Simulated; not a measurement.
Debugging a scan of one input key of La2O3, space group P-3m1 (the DFT code, driven from Python).

`edit.py`:
```python
import dft as az
from tabulate import tabulate


def main() -> None:
    lattice = az.Lattice.of(
        (3.93078, 0.0, 0.0),
        (-1.96539, 3.40415, 0.0),
        (0.0, 0.0, 6.11195),
    )
    sites = [
        ("La", (2 / 3, 1 / 3, 0.75376)),
        ("La", (1 / 3, 2 / 3, 0.24624)),
        ("O", (2 / 3, 1 / 3, 0.35411)),
        ("O", (1 / 3, 2 / 3, 0.64589)),
        ("O", (0.0, 0.0, 0.0)),
    ]
    system = az.Crystal(lattice=lattice)
    for symbol, position in sites:
        system = system.atom(symbol, position)

    base = (
        system.calculation()
        .functional("pbesol")
        .pseudopotentials("paw")
        .basis(35)
        .kpoints(mesh=(6, 6, 4))
        .occupations(az.OccupationsMethod.FIXED)
        .scf(max_iterations=60)
        .band_table()
    )
    typed = base.input()
    rows = []
    for value in [2, 5, 10]:
        edited = typed.set(az.key.scf.mixing.ndim, value)
        report = az.Session.from_dict(edited).plan().execute().report
        rows.append((value, report["free_energy_ev"], report["n_iterations"], len(report["eigenvalues_ev"][0]) if "eigenvalues_ev" in report else 0))
    print(tabulate(rows, headers=["history", "F eV", "iterations", "bands listed"], floatfmt=".4f", tablefmt="simple"))


if __name__ == "__main__":
    main()
```

```console
$ python edit.py
DeckWarning: basis.ecutwfc = 35 eV is below the records' recommended 420 eV, and the density's cutoff is lower with it unless basis.ecutrho_ratio is high enough to keep the records' density cutoff: compare with a run at a higher cutoff
DeckWarning: basis.ecutrho_ratio 4 (ecutrho = 140 eV, dense FFT grid 8×8×12): the grid does not resolve the core-correction charge of O (measure 0.47 e/Å^2.5), La (0.47); warned from 0.08. The energy and each atom's force then go with where the atoms sit on the grid: on a 12-atom cubic HfO2 cell under PBE a rigid [...]
RunWarning: iter 1: σ=0 fill of 20 bands saw a band overlap (occupied 21.2706 eV > unoccupied 18.9817 eV) — on an unconverged iterate often a transient of an unconverged empty band; one that stands at the close is told there (band_overlap_at_count); if the run fails to converge, the spectrum is likely genuinely [...]
RunWarning: the bands overlap at the fill by count (20 filled at each k-point of a channel): the highest filled level, 19.882158 eV at k-index 2, stands 1.8267 eV over the lowest empty one, 18.055443 eV at k-index 21, so that a fill of the lowest levels lies lower and no gap is reported. A metal, or a carrier in a [...]
  history         F eV    iterations    bands listed
---------  -----------  ------------  --------------
        2  -13489.8459             9              25
        5  -13489.8459             9              25
       10  -13489.8459             9              25
```
(Warnings from the package without file and line, shortened, repeats left out.)

No error stopped it. What is wrong with the input all the same?

The fault: a cutoff meant in rydberg is read as eV, so the basis is far too small. The change:

```diff
--- before
+++ after
@@ -25,3 +25,3 @@
         .pseudopotentials("paw")
-        .basis(35)
+        .basis(450)
         .kpoints(mesh=(6, 6, 4))
```

With that change:

Output of `python edit.py`:
```text
  history         F eV    iterations    bands listed
---------  -----------  ------------  --------------
        2  -14014.7218            12              24
        5  -14014.7218             8              24
       10  -14014.7218             8              24
```

What to keep in mind:
- Absolute energies stand on the zero of these potentials, so only differences at equal settings mean something. A total without «per atom» is that of the whole cell that was run.
- Semilocal functionals put the empty 4f levels of La too low, which can move the conduction edge.
- This cell is a computed structure, which may not be the phase found in nature.
- Finished in 8.4 s on 1 thread of Intel(R) Xeon(R) Platinum 8488C (Sapphire Rapids), on a shared host, peak memory 0.44 GiB.
